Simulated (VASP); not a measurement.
# A slab model of the (1 0 0) face of Nb3Sn, part 2 of 4

How does the (1 0 0) face of Nb3Sn behave as a surface? The start is a cell from a database of measured crystal structures.

VASP 6.6.1, plane waves and PAW; the level of theory is named at each step.

So far: Set-up; Surface relaxation.

## Step 2: Surface relaxation (continued)

Level of this step: PBE; plane waves and PAW (Nb_pv, Sn) (VASP).

From OUTCAR (step 2):

```text
ion  position               nearest neighbor table
   1  0.000  0.500  0.266-   4 2.64  17 2.95  17 2.95   3 3.23   2 3.23   3 3.23   2 3.23
   2  0.250  0.000  0.313-   3 2.64   3 2.64  17 2.95  17 2.95  18 2.95   1 3.23   1 3.23   4 3.23
                             4 3.23   5 3.23   6 3.23
   3  0.750  0.000  0.313-   2 2.64   2 2.64  17 2.95  17 2.95  18 2.95   1 3.23   1 3.23   4 3.23
                             4 3.23   5 3.23   6 3.23
   4  0.000  0.500  0.360-   7 2.64   1 2.64  18 2.95  18 2.95  17 2.95  17 2.95   6 3.23   5 3.23
                             6 3.23   5 3.23   3 3.23   2 3.23   2 3.23   3 3.23
   5  0.500  0.250  0.406-   6 2.64   6 2.64  19 2.95  18 2.95  18 2.95  17 2.95   9 3.23   8 3.23
                             7 3.23   4 3.23   7 3.23   4 3.23   2 3.23   3 3.23
   6  0.500  0.750  0.406-   5 2.64   5 2.64  19 2.95  18 2.95  18 2.95  17 2.95   9 3.23   8 3.23
                             7 3.23   4 3.23   7 3.23   4 3.23   2 3.23   3 3.23
   7  0.000  0.500  0.453-   4 2.64  10 2.64  18 2.95  19 2.95  18 2.95  19 2.95   6 3.23   8 3.23
                             8 3.23   9 3.23   9 3.23   5 3.23   6 3.23   5 3.23
   8  0.250  0.000  0.500-   9 2.64   9 2.64  20 2.95  18 2.95  19 2.95  19 2.95   5 3.23  11 3.23
                            12 3.23   6 3.23   7 3.23  10 3.23  10 3.23   7 3.23
   9  0.750  0.000  0.500-   8 2.64   8 2.64  20 2.95  18 2.95  19 2.95  19 2.95   5 3.23  11 3.23
                            12 3.23   6 3.23   7 3.23  10 3.23  10 3.23   7 3.23
  10  0.000  0.500  0.547-   7 2.64  13 2.64  19 2.95  20 2.95  20 2.95  19 2.95   9 3.23  11 3.23
                             8 3.23   9 3.23  12 3.23  11 3.23  12 3.23   8 3.23
  11  0.500  0.250  0.594-  12 2.64  12 2.64  19 2.95  20 2.95  20 2.95  21 2.95   8 3.23   9 3.23
                            13 3.23  10 3.23  13 3.23  10 3.23  15 3.23  14 3.23
  12  0.500  0.750  0.594-  11 2.64  11 2.64  19 2.95  20 2.95  20 2.95  21 2.95   8 3.23   9 3.23
                            13 3.23  10 3.23  13 3.23  10 3.23  15 3.23  14 3.23
  13  0.000  0.500  0.640-  10 2.64  16 2.64  20 2.95  20 2.95  21 2.95  21 2.95  12 3.23  11 3.23
                            12 3.23  11 3.23  15 3.23  14 3.23  14 3.23  15 3.23
  14  0.250  0.000  0.687-  15 2.64  15 2.64  21 2.95  21 2.95  20 2.95  16 3.23  16 3.23  13 3.23
                            13 3.23  12 3.23  11 3.23
  15  0.750  0.000  0.687-  14 2.64  14 2.64  21 2.95  21 2.95  20 2.95  16 3.23  16 3.23  13 3.23
                            13 3.23  12 3.23  11 3.23
  16  0.000  0.500  0.734-  13 2.64  21 2.95  21 2.95  14 3.23  14 3.23  15 3.23  15 3.23
  17  0.500  0.500  0.313-   1 2.95   1 2.95   3 2.95   2 2.95   3 2.95   2 2.95   4 2.95   4 2.95
                             5 2.95   6 2.95
  18  0.000  0.000  0.406-   8 2.95   9 2.95   4 2.95   7 2.95   4 2.95   7 2.95   6 2.95   5 2.95
                             5 2.95   6 2.95   2 2.95   3 2.95
  19  0.500  0.500  0.500-   5 2.95   6 2.95  11 2.95  12 2.95   7 2.95  10 2.95   7 2.95  10 2.95
                             8 2.95   9 2.95   9 2.95   8 2.95
  20  0.000  0.000  0.594-   8 2.95   9 2.95  10 2.95  13 2.95  10 2.95  13 2.95  12 2.95  11 2.95
                            11 2.95  12 2.95  14 2.95  15 2.95
  21  0.500  0.500  0.687-  16 2.95  16 2.95  14 2.95  14 2.95  15 2.95  15 2.95  13 2.95  13 2.95
                            11 2.95  12 2.95

  LATTYP: Found a simple tetragonal cell.
 ALAT       =     5.2821000000
 C/A-ratio  =     5.3397796331

 Subroutine GETGRP returns: Found  8 space group operations
 (whereof  8 operations were pure point group operations)

The static configuration has the point symmetry D_2h.

 Found      9 irreducible k-points:

   k-points           NKPTS =      9   k-points in BZ     NKDIM =      9   number of bands    NBANDS=    121

   dimension x,y,z NGX =    24 NGY =   24 NGZ =  120
   dimension x,y,z NGXF=    48 NGYF=   48 NGZF=  240

   ENCUT  =  300.0 eV  22.05 Ry    4.70 a.u.   7.46  7.46 39.83*2*pi/ulx,y,z

   NELECT =     196.0000    total number of electrons

 k-points in reciprocal lattice and weights: Automatic mesh
   0.00000000  0.00000000  0.00000000       0.062
   0.25000000  0.00000000  0.00000000       0.125
   0.00000000  0.25000000  0.00000000       0.125
   0.50000000  0.00000000  0.00000000       0.062
   0.00000000  0.50000000  0.00000000       0.062
   0.25000000  0.25000000  0.00000000       0.250
   0.50000000  0.25000000  0.00000000       0.125
  -0.25000000  0.50000000  0.00000000       0.125
   0.50000000  0.50000000  0.00000000       0.062

 dipolmoment           0.000000      0.000000      0.011301 electrons x Angstroem

 average (electrostatic) potential at core
       1 -39.7405       2 -39.4415       3 -39.4415       4 -39.1879       5 -39.1567
       6 -39.1567       7 -39.1173       8 -39.2146       9 -39.2146      10 -39.1952
      11 -39.2082      12 -39.2082      13 -39.1267      14 -39.4114      15 -39.4114
      16 -39.6011      17 -47.4114      18 -47.3684      19 -47.3025      20 -47.3777
      21 -47.4557

 E-fermi :   1.1809

 k-point     1 :       0.0000    0.0000    0.0000
  band No.  band energies     occupation
    ...
     96       0.8654      1.97430
     97       0.9331      1.92025
     98       0.9955      1.81003
     99       1.0293      1.71625
    100       1.1715      1.05264
    101       1.3304      0.29022
    102       1.4570      0.05086
    103       2.2255      0.00000
    104       2.4963      0.00000
    105       2.5079      0.00000
    ...

 k-point     2 :       0.2500    0.0000    0.0000
  band No.  band energies     occupation
    ...
     96       0.9955      1.80997
     97       1.0854      1.50023
     98       1.1412      1.22115
     99       1.1476      1.18584
    100       1.1892      0.95278
    101       1.2823      0.47342
    102       1.4648      0.04471
    103       1.9950      0.00000
    104       2.0840      0.00000
    105       2.1666      0.00000
    ...

 k-point     3 :       0.0000    0.2500    0.0000
  band No.  band energies     occupation
    ...
     97       0.9383      1.91373
     98       1.0256      1.72762
     99       1.0711      1.56229
    100       1.1803      1.00301
    101       1.2619      0.56649
    102       1.3413      0.25661
    103       2.0385      0.00000
    104       2.2753      0.00000
    105       2.4602      0.00000
    106       2.5021      0.00000
    ...

  Total        2.4186457     -5.8468564     -2.2987259      0.0000000      0.0000000      0.0000000
  in kB        4.9242450    -11.9039151     -4.6800941      0.0000000      0.0000000      0.0000000
  external PRESSURE =      -3.8865880 kB  Pullay stress =       0.0000000 kB

  energy-cutoff  :      300.00
  volume of cell :      786.94
      direct lattice vectors                 reciprocal lattice vectors
     5.282100000  0.000000000  0.000000000     0.189318642  0.000000000  0.000000000
     0.000000000  5.282100000  0.000000000     0.000000000  0.189318642  0.000000000
     0.000000000  0.000000000 28.205250000     0.000000000  0.000000000  0.035454392

 POSITION                                       TOTAL-FORCE (eV/Angst)
 -----------------------------------------------------------------------------------
      0.00000      2.64105      7.50000        -0.000000      0.000000      1.237680
      1.32052      0.00000      8.82052        -0.992268      0.000000      0.157534
      3.96157      0.00000      8.82052         0.992268      0.000000      0.157534
      0.00000      2.64105     10.14105        -0.000000      0.000000     -1.334763
      2.64105      1.32052     11.46158        -0.000000      0.041219     -0.021377
      2.64105      3.96157     11.46158        -0.000000     -0.041219     -0.021377
      0.00000      2.64105     12.78210        -0.000000      0.000000      0.433430
      1.31349      0.00000     14.12860         0.004282      0.000000      0.006408
      3.96861      0.00000     14.12860        -0.004282     -0.000000      0.006408
      0.00000      2.64105     15.47467        -0.000000      0.000000     -0.001708
      2.64105      1.32955     16.85339        -0.000000      0.007039     -0.003095
      2.64105      3.95255     16.85339        -0.000000     -0.007039     -0.003095
      0.00000      2.64105     18.21028        -0.000000      0.000000      0.002994
      1.27367      0.00000     19.41178        -0.010979      0.000000     -0.000573
      4.00843      0.00000     19.41178         0.010979      0.000000     -0.000573
      0.00000      2.64105     20.71866        -0.000000      0.000000      0.006883
      2.64105      2.64105      8.82052        -0.000000      0.000000     -0.740768
      0.00000      0.00000     11.46158        -0.000000      0.000000      0.097608
      2.64105      2.64105     14.15371        -0.000000      0.000000      0.002360
      0.00000      0.00000     16.76429        -0.000000      0.000000      0.014106
      2.64105      2.64105     19.59449        -0.000000      0.000000      0.004386
 -----------------------------------------------------------------------------------
    total drift:                                0.000000      0.000000     -0.068115

  FREE ENERGIE OF THE ION-ELECTRON SYSTEM (eV)
  ---------------------------------------------------
  free  energy   TOTEN  =      -176.2745940437 eV

  energy  without entropy=     -175.7483500860  energy(sigma->0) =     -176.01147206

 reached required accuracy - stopping structural energy minimisation

 vacuum level on the upper side and lower side of the slab         4.492         4.402

 total charge
# of ion       s       p       d       tot
------------------------------------------
    1        0.344   6.097   3.030   9.471
    2        0.362   6.240   3.076   9.678
    3        0.362   6.240   3.076   9.678
    4        0.362   6.304   3.113   9.779
    5        0.360   6.303   3.108   9.771
    6        0.360   6.303   3.108   9.771
    7        0.359   6.304   3.094   9.756
    8        0.361   6.297   3.099   9.757
    9        0.361   6.297   3.099   9.757
   10        0.352   6.306   3.059   9.717
   11        0.359   6.297   3.094   9.751
   12        0.359   6.297   3.094   9.751
   13        0.368   6.301   3.145   9.814
   14        0.366   6.244   3.100   9.710
   15        0.366   6.244   3.100   9.710
   16        0.359   6.120   3.117   9.595
   17        1.340   2.021   0.219   3.580
   18        1.321   2.103   0.276   3.700
   19        1.319   2.090   0.251   3.660
   20        1.322   2.106   0.271   3.699
   21        1.343   2.000   0.208   3.551
--------------------------------------------------
tot         12.402 110.517  50.735 173.655

[... 3 further parts left out ...]
```

CONTCAR:

```
Nb16Sn5
   1.00000000000000
     5.2820999999999998    0.0000000000000000    0.0000000000000000
     0.0000000000000000    5.2820999999999998    0.0000000000000000
     0.0000000000000000    0.0000000000000000   28.2052499999999995
  Nb              Sn
    16     5
Selective dynamics
Direct
     0.0000000000000000    0.5000000000000000    0.2659079399999982   F   F   F
     0.2500000000000000    0.0000000000000000    0.3127263499999984   F   F   F
     0.7500000000000000    0.0000000000000000    0.3127263499999984   F   F   F
     0.0000000000000000    0.5000000000000000    0.3595447699999994   F   F   F
     0.5000000000000000    0.2500000000000000    0.4063631799999996   F   F   F
     0.5000000000000000    0.7500000000000000    0.4063631799999996   F   F   F
     0.0000000000000000    0.5000000000000000    0.4531815899999998   F   F   F
     0.2486686191561254    0.0000000000000000    0.5009208643122433   T   T   T
     0.7513313808438746    0.0000000000000000    0.5009208643122433   T   T   T
     0.0000000000000000    0.5000000000000000    0.5486450704571495   T   T   T
     0.5000000000000000    0.2517081279566749    0.5975268422185304   T   T   T
     0.5000000000000000    0.7482918720433248    0.5975268422185304   T   T   T
     0.0000000000000000    0.5000000000000000    0.6456344456006038   T   T   T
     0.2411302532518044    0.0000000000000000    0.6882328084326976   T   T   T
     0.7588697467481954    0.0000000000000000    0.6882328084326976   T   T   T
     0.0000000000000000    0.5000000000000000    0.7345674331763087   T   T   T
     0.5000000000000000    0.5000000000000000    0.3127263499999984   F   F   F
     0.0000000000000000    0.0000000000000000    0.4063631799999996   F   F   F
     0.5000000000000000    0.5000000000000000    0.5018112735316062   T   T   T
     0.0000000000000000    0.0000000000000000    0.5943678907214546   T   T   T
     0.5000000000000000    0.5000000000000000    0.6947106109003856   T   T   T
```

The data set Sn keeps the semicore shell frozen, which is cheaper and a little less accurate. The run keeps the 4 symmetry operations of its start, so it cannot find a distortion of lower symmetry.

The steps of the relaxation:

```csv
step,energy less that of the first step (eV),largest force (eV/Å)
1,0.0000,1.3904
2,-0.1624,0.5180
3,-0.1787,0.4550
4,-0.1924,0.3454
5,-0.2090,0.2052
6,-0.2048,0.3770
7,-0.2135,0.2822
8,-0.2227,0.1575
9,-0.2233,0.2322
10,-0.2235,0.2079
11,-0.2271,0.0826
12,-0.2278,0.1074
13,-0.2310,0.0830
14,-0.2317,0.0916
15,-0.2315,0.1341
16,-0.2338,0.1129
17,-0.2355,0.0964
18,-0.2364,0.0327
19,-0.2366,0.0578
20,-0.2369,0.0141
```

The atoms that moved most (Å):

```csv
atom,dx,dy,dz,length
Sn21,0.000,0.000,0.210,0.210
Nb13,0.000,0.000,0.146,0.146
Nb12,0.000,-0.009,0.110,0.110
Nb11,0.000,0.009,0.110,0.110
Nb15,0.047,0.000,0.027,0.054
Nb14,-0.047,0.000,0.027,0.054
Nb10,0.000,0.000,0.052,0.052
Sn19,0.000,0.000,0.051,0.051
```

The relaxed structure:

```cif
data_structure
_symmetry_space_group_name_H-M 'P 1'
_symmetry_Int_Tables_number 1
_cell_length_a 5.2821
_cell_length_b 5.2821
_cell_length_c 28.2052
_cell_angle_alpha 90.000
_cell_angle_beta 90.000
_cell_angle_gamma 90.000
_cell_volume 786.94
loop_
_atom_site_label
_atom_site_type_symbol
_atom_site_fract_x
_atom_site_fract_y
_atom_site_fract_z
_atom_site_occupancy
Nb1 Nb 0.00000 0.50000 0.26591 1
Nb2 Nb 0.25000 0.00000 0.31273 1
Nb3 Nb 0.75000 0.00000 0.31273 1
Nb4 Nb 0.00000 0.50000 0.35954 1
Nb5 Nb 0.50000 0.25000 0.40636 1
Nb6 Nb 0.50000 0.75000 0.40636 1
Nb7 Nb 0.00000 0.50000 0.45318 1
Nb8 Nb 0.24867 0.00000 0.50092 1
Nb9 Nb 0.75133 0.00000 0.50092 1
Nb10 Nb 0.00000 0.50000 0.54865 1
Nb11 Nb 0.50000 0.25171 0.59753 1
Nb12 Nb 0.50000 0.74829 0.59753 1
Nb13 Nb 0.00000 0.50000 0.64563 1
Nb14 Nb 0.24113 0.00000 0.68823 1
Nb15 Nb 0.75887 0.00000 0.68823 1
Nb16 Nb 0.00000 0.50000 0.73457 1
Sn17 Sn 0.50000 0.50000 0.31273 1
Sn18 Sn 0.00000 0.00000 0.40636 1
Sn19 Sn 0.50000 0.50000 0.50181 1
Sn20 Sn 0.00000 0.00000 0.59437 1
Sn21 Sn 0.50000 0.50000 0.69471 1
```

Numbers from this step:

```yaml
electronic_cycles: 236
electrons: 196
free_energy_toten: -176.2746 eV
energy_at_zero_smearing: -176.0115 eV
fermi_energy: 1.181 eV
labelled_metallic_from_the_levels_on_this_mesh: yes
dipole_moment: 0, 0, 0.01130 e·Å
```

The run ended after 20 ionic steps, 0.237 eV below its first step, once the forces on the free atoms met EDIFFG = -0.03.

Only the dipole across the slab is computed (IDIPOL = 3); zeros along the plane are no results.

Measured cost of this study's runs, whether or not they are used above (VASP, PBE, Nb16Sn5, 21 atoms, k-mesh 4×4×1, cutoff 300 eV), all on 4 MPI ranks of Intel Xeon 6975P-C (Granite Rapids), shared host:

| run | wall time |
| --- | --- |
| relaxation of atoms | 17 min |
| SCF and DOS | 4.2 min |

[end of part 2 of 4]

[Lines on the potential files, build, host, timing and source positions are cut from VASP's logs without a mark.]

[Logs are printed without paths, hosts, clocks, repeated set-up lines and the standing remarks that a program may print on its own settings, such as how far it seeks lower states.]

[Hosts, paths, dates, database ids (printed as entryN), source tags and the programs' standing remarks are cut or masked in the printed files.]

[In band tables of VASP the shares of atoms and orbitals are scaled to a sum of 1 inside the atoms' spheres.]

[Runs that stopped without an error message from VASP are left out.]
